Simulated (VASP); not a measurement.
The system is BiClO.

```
Bi Cl O
1.0
     3.88551    0.00000    0.00000
     0.00000    3.88551    0.00000
     0.00000    0.00000    7.34890
Bi Cl O
2 2 2
Direct
  0.00000 0.50000 0.67096
  0.50000 0.00000 0.32904
  0.50000 0.00000 0.85280
  0.00000 0.50000 0.14720
  0.50000 0.50000 0.50000
  0.00000 0.00000 0.50000
```

| Item | Value |
| --- | --- |
| Program | VASP 6.6.1 |
| Task | relaxation of cell and atoms |
| Functional | PBE |
| Dispersion | TS |
| Potentials or basis | VASP PAW PBE potentials, release 64 (Bi_d, Cl, O) |
| Cutoff | 600 eV |
| k mesh | 7 × 7 × 4 |
| Occupations | fermi-dirac, width 0.05 eV |
| Spin | no spin polarisation |

At the start: pressure 3.4 GPa; volume 18.49 Å³/atom.

Task: Where does the relaxation end?

Result: Over 20 steps the energy falls by 9.8 meV/atom and the volume is 19.81 Å³/atom (+7.1 %); space group P4/nmm (No. 129, to 0.05 Å).

The path:
| step | energy change (eV) | largest force (eV/Å) | pressure (GPa) | volume (Å³) |
| --- | --- | --- | --- | --- |
| 1 | 0.0000 | 0.4738 | 3.43 | 110.95 |
| 2 | -0.0130 | 0.5711 | -2.41 | 117.43 |
| 3 | -0.0421 | 0.1195 | 0.06 | 114.42 |
| 4 | -0.0421 | 0.1067 | 0.11 | 114.35 |
| 5 | -0.0439 | 0.0739 | 0.08 | 114.63 |
| 6 | -0.0464 | 0.0760 | 0.00 | 115.19 |
| 7 | -0.0473 | 0.1456 | -0.10 | 116.32 |
| 8 | -0.0476 | 0.1241 | -0.08 | 115.96 |
| 9 | -0.0490 | 0.1198 | -0.06 | 116.10 |
| 10 | -0.0521 | 0.1105 | -0.03 | 116.52 |
| 11 | -0.0530 | 0.1109 | 0.06 | 117.34 |
| 12 | -0.0536 | 0.0973 | 0.02 | 117.02 |
| 13 | -0.0557 | 0.0725 | 0.14 | 117.31 |
| 14 | -0.0578 | 0.0698 | 0.42 | 118.09 |
| 15 | -0.0587 | 0.0115 | -0.03 | 119.01 |
| 16 | -0.0587 | 0.0111 | 0.00 | 118.90 |
| 17 | -0.0587 | 0.0104 | 0.03 | 118.85 |
| 18 | -0.0587 | 0.0081 | 0.03 | 118.83 |
| 19 | -0.0587 | 0.0057 | 0.04 | 118.83 |
| 20 | -0.0587 | 0.0037 | 0.01 | 118.84 |

Final structure:
```
CELL_PARAMETERS angstrom
3.90137 0.00000 0.00000
0.00000 3.90137 0.00000
0.00000 0.00000 7.80766
ATOMIC_POSITIONS crystal
Bi 0.00000 0.50000 0.66477
Bi 0.50000 0.00000 0.33523
Cl 0.50000 0.00000 0.84133
Cl 0.00000 0.50000 0.15867
O 0.50000 0.50000 0.50000
O 0.00000 0.00000 0.50000
```

The cell as given is a measured one (18.49 Å³/atom); PBE+TS puts the equilibrium volume +7.1 % from it, thermal expansion not counted.

Timing: the VASP run behind this (6 atoms in its input) took 15 min of wall time on one MPI rank of Intel Xeon Platinum 8488C (Sapphire Rapids). Command: `mpirun -np 1 vasp_std > vasp.out`. The host was shared, so the time is rough.
